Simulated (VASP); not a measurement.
# NiO2 (P-3m1) in VASP: reference runs

Aim: a first look at NiO2 with PBE, on the cell as given and on a disturbed one.

Everything below comes from runs of VASP 6.6.1. Logs are shortened: lines on timing, memory, paths and dates and some standing lists are left out, and cuts for length are marked.

## 1. The crystal as given

Symmetry: P-3m1, No. 164, trigonal system. Conventional cell: a = 2.799 Å, b = 2.799 Å, c = 4.618 Å, α = 90.00°, β = 90.00°, γ = 120.00°. Ni (site symmetry -3m) has 6 O at 1.88 Å as nearest neighbours. Around O (site symmetry 3m) lie 3 Ni at 1.88 Å.

The cell comes from a database or a generator and needn't be the stable form of this composition.

## 2. Single point, PBE, collinear spin, ferromagnetic start

Contents of INCAR:

```
SYSTEM = NiO2
PREC = Accurate
ENCUT = 520
EDIFF = 1E-7
ISMEAR = -1
SIGMA = 0.05
LREAL = .FALSE.
LASPH = .TRUE.
NELM = 150
ALGO = Normal
ISIF = 2
LWAVE = .FALSE.
LCHARG = .FALSE.
ISPIN = 2
MAGMOM = 1 0 0
LORBIT = 11
LMAXMIX = 4
GGA = PE
NBANDS = 22
```

Contents of KPOINTS:

```
Automatic mesh
0
G
  11 11 6
  0 0 0
```

Contents of POSCAR:

```
NiO2
1.0
    2.7987818650      0.0000000000      0.0000000000
   -1.3993909325      2.4238161948      0.0000000000
    0.0000000000      0.0000000000      4.6182730000
Ni O
1 2
Direct
    0.0000000000      0.0000000000      0.5000000000
    0.3333333333      0.6666666667      0.2939610000
    0.6666666667      0.3333333333      0.7060390000
```

Potentials or basis: VASP PAW PBE potentials, release 64 (Ni, O).

The run is started by

```bash
cat potpaw_PBE.64/Ni/POTCAR potpaw_PBE.64/O/POTCAR > POTCAR
mpirun -np 1 vasp_std > vasp.out
```

OUTCAR:

```text
SYSTEM = NiO2
   PREC = Accurate
   ENCUT = 520
   EDIFF = 1E-7
   ISMEAR = -1
   LREAL = .FALSE.
   LASPH = .TRUE.
   NELM = 150
   ISIF = 2
   ISPIN = 2
   LORBIT = 11
   GGA = PE

 ion  position               nearest neighbor table
   1  0.000  0.000  0.500-   2 1.88   3 1.88   3 1.88   2 1.88   3 1.88   2 1.88
   2  0.333  0.667  0.294-   1 1.88   1 1.88   1 1.88
   3  0.667  0.333  0.706-   1 1.88   1 1.88   1 1.88

  LATTYP: Found a hexagonal cell.
 ALAT       =     2.7987818650
 C/A-ratio  =     1.6501010878

  Lattice vectors:

 A1 = (   2.7987818650,   0.0000000000,   0.0000000000)
 A2 = (  -1.3993909325,   2.4238161948,   0.0000000000)
 A3 = (   0.0000000000,   0.0000000000,   4.6182730000)

Analysis of symmetry for initial positions (statically):
=====================================================================
 Subroutine PRICEL returns:
 Original cell was already a primitive cell.

 Routine SETGRP: Setting up the symmetry group for a
 hexagonal supercell.

 Subroutine GETGRP returns: Found 12 space group operations
 (whereof 12 operations were pure point group operations)
 out of a pool of 24 trial point group operations.

The static configuration has the point symmetry D_3d.

Analysis of symmetry for dynamics (positions and initial velocities):
=====================================================================
 Subroutine PRICEL returns:
 Original cell was already a primitive cell.

 Routine SETGRP: Setting up the symmetry group for a
 hexagonal supercell.

 Subroutine GETGRP returns: Found 12 space group operations
 (whereof 12 operations were pure point group operations)
 out of a pool of 24 trial point group operations.

The dynamic configuration has the point symmetry D_3d.

Analysis of structural, dynamic, and magnetic symmetry:
=====================================================================
 Subroutine PRICEL returns:
 Original cell was already a primitive cell.

 Routine SETGRP: Setting up the symmetry group for a
 hexagonal supercell.

 Subroutine GETGRP returns: Found 12 space group operations
 (whereof 12 operations were pure point group operations)
 out of a pool of 24 trial point group operations.

The overall configuration has the point symmetry D_3d.

 Subroutine INISYM returns: Found 12 space group operations
 (whereof 12 operations are pure point group operations),
 and found     1 'primitive' translations

----------------------------------------------------------------------------------------

                                     Primitive cell

  volume of cell :      31.3291

  direct lattice vectors                    reciprocal lattice vectors
     2.798781865  0.000000000  0.000000000     0.357298299  0.206286269  0.000000000
    -1.399390933  2.423816195  0.000000000     0.000000000  0.412572538  0.000000000
     0.000000000  0.000000000  4.618273000     0.000000000  0.000000000  0.216531158

  length of vectors
     2.798781865  2.798781865  4.618273000     0.412572538  0.412572538  0.216531158

  position of ions in fractional coordinates (direct lattice)
     0.000000000  0.000000000  0.500000000
     0.333333333  0.666666667  0.293961000
     0.666666667  0.333333333  0.706039000

  ion indices of the primitive-cell ions
   primitive index   ion index
                 1           1
                 2           2
                 3           3

----------------------------------------------------------------------------------------

 KPOINTS: Automatic mesh

Automatic generation of k-mesh.
 Grid dimensions read from file:
 generate k-points for:   11   11    6

 Generating k-lattice:

  Cartesian coordinates                     Fractional coordinates (reciprocal lattice)
     0.032481664  0.018753297  0.000000000     0.090909091  0.000000000  0.000000000
     0.000000000  0.037506594  0.000000000     0.000000000  0.090909091  0.000000000
     0.000000000  0.000000000  0.036088526     0.000000000  0.000000000  0.166666667

  Length of vectors
     0.037506594  0.037506594  0.036088526

  Shift w.r.t. Gamma in fractional coordinates (k-lattice)
     0.000000000  0.000000000  0.000000000

 Subroutine IBZKPT returns following result:
 ===========================================

 Found     84 irreducible k-points:

 Following reciprocal coordinates:
            Coordinates               Weight
  0.000000  0.000000  0.000000      1.000000
  0.090909  0.000000  0.000000      6.000000
  0.181818  0.000000  0.000000      6.000000
  0.272727  0.000000  0.000000      6.000000
  0.363636  0.000000  0.000000      6.000000
  0.454545  0.000000  0.000000      6.000000
[... 42 lines left out ...]
  0.000000  0.272727  0.333333      6.000000
  0.363636  0.000000  0.333333      6.000000
 [... further k-points ...]
   k-points           NKPTS =     84   k-points in BZ     NKDIM =     84   number of bands    NBANDS=     22
   number of dos      NEDOS =    301   number of ions     NIONS =      3
   total plane-waves  NPLWV =  20736
   dimension x,y,z NGX =    24 NGY =   24 NGZ =   36
   dimension x,y,z NGXF=    48 NGYF=   48 NGZF=   72
   ions per type =               1   2
   NGX,Y,Z   is equivalent  to a cutoff of  14.26, 14.26, 12.96 a.u.
   NGXF,Y,Z  is equivalent  to a cutoff of  28.51, 28.51, 25.92 a.u.
 SYSTEM =  NiO2
   PREC   = accura    normal or accurate (medium, high low for compatibility)
   ISTART =      0    job   : 0-new  1-cont  2-samecut
   ICHARG =      2    charge: 1-file 2-atom 10-const
   ISPIN  =      2    spin polarized calculation?
   LNONCOLLINEAR =      F non collinear calculations
   LSORBIT =      F    spin-orbit coupling
   LASPH  =      T    aspherical Exc in radial PAW
   ENCUT  =  520.0 eV  38.22 Ry    6.18 a.u.   5.20  5.20  8.59*2*pi/ulx,y,z
   NELM   =    150;   NELMIN=  2; NELMDL= -5     # of ELM steps
   EDIFF  = 0.1E-06   stopping-criterion for ELM
   LREAL  =      F    real-space projection
   EDIFFG = 0.1E-05   stopping-criterion for IOM
   NSW    =      0    number of steps for IOM
   IBRION =     -1    ionic relax: 0-MD 1-quasi-New 2-CG
   NFREE  =      0    steps in history (QN), initial steepest desc. (CG)
   ISIF   =      2    stress and relaxation
   ISYM   =      2    0-nonsym 1-usesym 2-fastsym
   POTIM  = 0.5000    time-step for ionic-motion
   TEBEG  =    0.0;   TEEND  =   0.0 temperature during run
   PSTRESS=    0.0 pullay stress
   NELECT =      22.0000    total number of electrons
   NUPDOWN=      -1.0000    fix difference up-down
   EMIN   =  10.00;   EMAX   =-10.00  energy-range for DOS
   EFERMI =   0.00;   METHOD = LEGACY
   ISMEAR =    -1;   SIGMA  =   0.05  broadening in eV -4-tet -1-fermi 0-gaus
   EFERMI_NEDOS =   21; number of points for ismear=-14 and -15
   IALGO  =     38    algorithm
   IMIX   =      4    mixing-type and parameters
     AMIX     =   0.40;   BMIX     =  1.00
     AMIX_MAG =   1.60;   BMIX_MAG =  1.00
  volume/ion in A,a.u.               =      10.44        70.47
  Fermi-wavevector in a.u.,A,eV,Ry     =   1.455123  2.749783 28.808732  2.117382
  Thomas-Fermi vector in A             =   2.572194
   LORBIT       =     11    0 simple, 1 ext, 2 COOP (PROOUT), +10 PAW based schemes
   GGA     = PE    functional components
   LHFCALC =     F    Hartree Fock is set to
   AEXX    =    0.0000 exact exchange contribution
   IVDW    =     0    specifies the selected vdW correction
   LEPSILON=     F    determine dielectric tensor
   LRPA    =     F    only Hartree local field effects (RPA)
 spin polarized calculation
  energy-cutoff  :      520.00
  volume of cell :       31.33
 maximum number of plane-waves:       856
 NGX is ok and might be reduce to    24
   NGX = 11   NGY = 11   NGZ = 17

 number of electron      22.0000018 magnetization      -0.0000007

 number of electron      22.0000018 magnetization       0.0000003

 Free energy of the ion-electron system (eV)
  ---------------------------------------------------
  ext. energy  EPLUGINS =         0.00000000
  ---------------------------------------------------
  free energy    TOTEN  =       -17.44850762 eV

  energy without entropy =      -17.44850331  energy(sigma->0) =      -17.44850547

 E-fermi :   3.1710     XC(G=0): -10.7896

 val. band max:        2.6725446646   @ k =   0.0909   0.0909   0.5000
 cond. band min:       3.6055543965   @ k =   0.2727   0.0000   0.3333
 fundamental gap:      0.9330097319
 Fermi energy:         3.1710027476

 spin component 1

 k-point     1 :       0.0000    0.0000    0.0000
  band No.  band energies     occupation
      1     -16.8493      1.00000
      2     -14.4460      1.00000
      3      -3.0373      1.00000
      4      -2.7081      1.00000
      5      -2.7081      1.00000
      6       0.5478      1.00000
[... 14 lines left out ...]
     21      27.3331      0.00000
     22      27.3331      0.00000

 k-point     2 :       0.0909    0.0000    0.0000
  band No.  band energies     occupation
      1     -16.7420      1.00000
      2     -14.4525      1.00000
      3      -2.9141      1.00000
      4      -2.7453      1.00000
      5      -2.6412      1.00000
      6       0.2378      1.00000
[... 14 lines left out ...]
     21      27.4772      0.00000
     22      28.3235      0.00000

 k-point     3 :       0.1818    0.0000    0.0000
  band No.  band energies     occupation
      1     -16.4388      1.00000
      2     -14.4753      1.00000
      3      -2.8233      1.00000
      4      -2.5519      1.00000
      5      -2.4609      1.00000
      6      -0.6347      1.00000
[... 14 lines left out ...]
     21      27.5442      0.00000
     22      28.3448      0.00000
[... 876 lines left out ...]
 k-point    39 :       0.3636    0.1818    0.1667
  band No.  band energies     occupation
      1     -15.0047      1.00000
      2     -14.7417      1.00000
      3      -3.3496      1.00000
      4      -2.6005      1.00000
      5      -1.5234      1.00000
      6      -0.9930      1.00000
[... 14 lines left out ...]
     21      26.3207      0.00000
     22      29.5402      0.00000

 k-point    40 :      -0.1818   -0.4545    0.1667
  band No.  band energies     occupation
      1     -14.9928      1.00000
      2     -14.7548      1.00000
      3      -3.3509      1.00000
      4      -2.5823      1.00000
      5      -1.4512      1.00000
      6      -1.0859      1.00000
[... 14 lines left out ...]
     21      26.6989      0.00000
     22      29.3886      0.00000

 [... further k-points ...]

 spin component 2

 k-point     1 :       0.0000    0.0000    0.0000
  band No.  band energies     occupation
      1     -16.8493      1.00000
      2     -14.4460      1.00000
      3      -3.0373      1.00000
      4      -2.7081      1.00000
      5      -2.7081      1.00000
      6       0.5478      1.00000
[... 14 lines left out ...]
     21      27.3331      0.00000
     22      27.3331      0.00000

 k-point     2 :       0.0909    0.0000    0.0000
  band No.  band energies     occupation
      1     -16.7420      1.00000
      2     -14.4525      1.00000
      3      -2.9141      1.00000
      4      -2.7453      1.00000
      5      -2.6412      1.00000
      6       0.2377      1.00000
[... 14 lines left out ...]
     21      27.4772      0.00000
     22      28.3235      0.00000

 k-point     3 :       0.1818    0.0000    0.0000
  band No.  band energies     occupation
      1     -16.4388      1.00000
      2     -14.4753      1.00000
      3      -2.8233      1.00000
      4      -2.5519      1.00000
      5      -2.4609      1.00000
      6      -0.6347      1.00000
[... 14 lines left out ...]
     21      27.5442      0.00000
     22      28.3448      0.00000
[... 876 lines left out ...]
 k-point    39 :       0.3636    0.1818    0.1667
  band No.  band energies     occupation
      1     -15.0047      1.00000
      2     -14.7417      1.00000
      3      -3.3496      1.00000
      4      -2.6005      1.00000
      5      -1.5234      1.00000
      6      -0.9930      1.00000
[... 14 lines left out ...]
     21      26.3207      0.00000
     22      29.5402      0.00000

 k-point    40 :      -0.1818   -0.4545    0.1667
  band No.  band energies     occupation
      1     -14.9928      1.00000
      2     -14.7547      1.00000
      3      -3.3509      1.00000
      4      -2.5823      1.00000
      5      -1.4512      1.00000
      6      -1.0859      1.00000
[... 14 lines left out ...]
     21      26.6989      0.00000
     22      29.3886      0.00000

 [... further k-points ...]

------------------------ aborting loop because EDIFF is reached ----------------------------------------

  FORCE on cell =-STRESS in cart. coord.  units (eV):
  Direction    XX          YY          ZZ          XY          YZ          ZX
  --------------------------------------------------------------------------------------
  -------------------------------------------------------------------------------------
  Total        0.8741584      0.8741584      0.3453327      0.0000000      0.0000000     -0.0000000
  in kB       44.7046172     44.7046172     17.6603784      0.0000000      0.0000000     -0.0000000
  external PRESSURE =      35.6898709 kB  Pullay stress =       0.0000000 kB

 VOLUME and BASIS-vectors are now :
 -----------------------------------------------------------------------------
  energy-cutoff  :      520.00
  volume of cell :       31.33
      direct lattice vectors                 reciprocal lattice vectors
     2.798781865  0.000000000  0.000000000     0.357298299  0.206286269  0.000000000
    -1.399390933  2.423816195  0.000000000     0.000000000  0.412572538  0.000000000
     0.000000000  0.000000000  4.618273000     0.000000000  0.000000000  0.216531158

 POSITION                                       TOTAL-FORCE (eV/Angst)
 -----------------------------------------------------------------------------------
      0.00000      0.00000      2.30914        -0.000000      0.000000      0.000000
     -0.00000      1.61588      1.35759        -0.000000     -0.000000     -0.031408
      1.39939      0.80794      3.26068         0.000000      0.000000      0.031408
 -----------------------------------------------------------------------------------
    total drift:                               -0.000000      0.000000      0.000000

  FREE ENERGIE OF THE ION-ELECTRON SYSTEM (eV)
  ---------------------------------------------------
  free  energy   TOTEN  =       -17.4485076243 eV

  energy  without entropy=      -17.4485033080  energy(sigma->0) =      -17.44850547

 total charge

# of ion       s       p       d       tot
------------------------------------------
    1        0.505   0.800   8.204   9.509
    2        1.594   3.323   0.000   4.917
    3        1.594   3.323   0.000   4.917
--------------------------------------------------
tot          3.692   7.446   8.204  19.343

 magnetization (x)

# of ion       s       p       d       tot
------------------------------------------
    1       -0.000  -0.000  -0.000  -0.000
    2        0.000   0.000   0.000   0.000
    3        0.000   0.000   0.000   0.000
--------------------------------------------------
tot         -0.000   0.000  -0.000   0.000
```

Run time: 75 s. Hardware: 1 thread of Intel Xeon Platinum 8488C (Sapphire Rapids), shared host; peak memory 0.22 GiB.

Results:

| Quantity | Value |
| --- | --- |
| Free energy | -17.4485 eV |
| Pressure | 3.6 GPa |
| Largest force | 0.031 eV/Å |
| Band gap on the k mesh | 0.93 eV, indirect (least direct gap 1.19 eV) |
| Net moment | 0.00 μB per cell |
| Valence electrons inside the program's atomic spheres | Ni 9.51; O 4.92 |

Forces on the atoms (eV/Å):
```
Ni   0.000  0.000  0.000
O    0.000  0.000 -0.031
O    0.000  0.000  0.031
```

Levels at points of the mesh, in eV from the valence-band top:
Spin up:
```
           k point  band 7  band 8  band 9  band 10  band 11  band 12  band 13  band 14  band 15  band 16
(0.00, 0.00, 0.00)   -2.12   -0.98   -0.98    -0.66    -0.43     2.22     2.22     7.80    11.24    15.03
(0.00, 0.00, 0.50)   -2.13   -1.95   -1.02    -1.02    -0.11     2.26     2.26     9.89    10.06    14.34
```
Spin down:
```csv
k point,band 7,band 8,band 9,band 10,band 11,band 12,band 13,band 14,band 15,band 16
"(0.00, 0.00, 0.00)",-2.12,-0.98,-0.98,-0.66,-0.43,2.22,2.22,7.80,11.24,15.03
"(0.00, 0.00, 0.50)",-2.13,-1.95,-1.02,-1.02,-0.11,2.26,2.26,9.89,10.06,14.34
```

Caveat: an odd mesh through Γ misses points on the zone boundary, where band edges often lie. Expect the measured gap to be larger: semilocal functionals such as PBE lack the derivative discontinuity.

## 3. Single point, PBE, collinear spin, ferromagnetic start (atoms moved at random, drawn with an rms of 0.05 Å)

Contents of INCAR:

```
SYSTEM = NiO2
PREC     = Accurate       ! precision mode
ENCUT    = 520            ! plane-wave cutoff, eV
EDIFF    = 1E-7           ! SCF threshold, eV
ISMEAR   = -1             ! smearing method
SIGMA    = 0.05           ! smearing width, eV
LREAL    = .False.        ! projectors in reciprocal space
LASPH    = .True.         ! aspherical terms in the spheres
NELM     = 120            ! most SCF steps
ALGO     = Normal         ! electronic algorithm
ISIF     = 2              ! what is computed and relaxed
LWAVE    = .False.        ! write WAVECAR
LCHARG   = .False.        ! write CHGCAR
ISPIN    = 2              ! spin polarisation
MAGMOM   = 1 0 0          ! initial moments
LORBIT   = 11             ! projections on sites
LMAXMIX  = 4              ! l up to which the mixer works
GGA      = PE             ! functional
NBANDS   = 22             ! bands
```

Contents of KPOINTS:

```
Automatic mesh
0
Gamma
  11 11 6
  0 0 0
```

Contents of POSCAR:

```
NiO2
1.0
    2.7987818650      0.0000000000      0.0000000000
   -1.3993909325      2.4238161948      0.0000000000
    0.0000000000      0.0000000000      4.6182730000
Ni O
1 2
Direct
    0.0205120000      0.0253300000      0.4928640000
    0.3270910000      0.6781210000      0.2919430000
    0.6816100000      0.3323840000      0.7119440000
```

Potentials or basis: VASP PAW PBE potentials, release 64 (Ni, O).

The run is started by

```bash
cat potpaw_PBE.64/Ni/POTCAR potpaw_PBE.64/O/POTCAR > POTCAR
mpirun -np 1 vasp_std > vasp.out
```

It took 5.7 min on 1 thread of Intel Xeon Platinum 8488C (Sapphire Rapids), shared host; peak memory 0.45 GiB.

Results (log left out):

```
Free energy                                           : -17.3656 eV
Pressure                                              : 2.0 GPa
Largest force                                         : 1.695 eV/Å
Band gap on the k mesh                                : 0.83 eV, indirect (least direct gap 1.09 eV)
Net moment                                            : 0.00 μB per cell
Valence electrons inside the program's atomic spheres : Ni 9.48; O 4.93, 4.89
```

Forces on the atoms (eV/Å):
```
Ni  -0.434 -1.038  1.268
O    0.729  0.392 -0.427
O   -0.295  0.646 -0.840
```

Stress tensor (GPa, compression positive):
```
 3.67 -1.92 -4.93
-1.92  3.22  1.46
-4.93  1.46 -0.78
```

Levels at points of the mesh, in eV from the valence-band top:
Spin up:
| k point | band 7 | band 8 | band 9 | band 10 | band 11 | band 12 | band 13 | band 14 | band 15 | band 16 |
| --- | --- | --- | --- | --- | --- | --- | --- | --- | --- | --- |
| (0.00, 0.00, 0.00) | -2.16 | -0.98 | -0.85 | -0.70 | -0.42 | 2.00 | 2.25 | 7.71 | 11.20 | 14.97 |
| (0.00, 0.00, 0.50) | -2.17 | -1.98 | -1.01 | -0.86 | -0.17 | 2.05 | 2.29 | 9.68 | 10.08 | 14.47 |
Spin down:
```csv
k point,band 9,band 10,band 11,band 12,band 13,band 14
"(0.00, 0.00, 0.00)",-0.85,-0.70,-0.42,2.00,2.25,7.71
"(0.00, 0.00, 0.50)",-1.01,-0.86,-0.17,2.05,2.29,9.68
```

Caveat: an odd mesh through Γ misses points on the zone boundary, where band edges often lie.
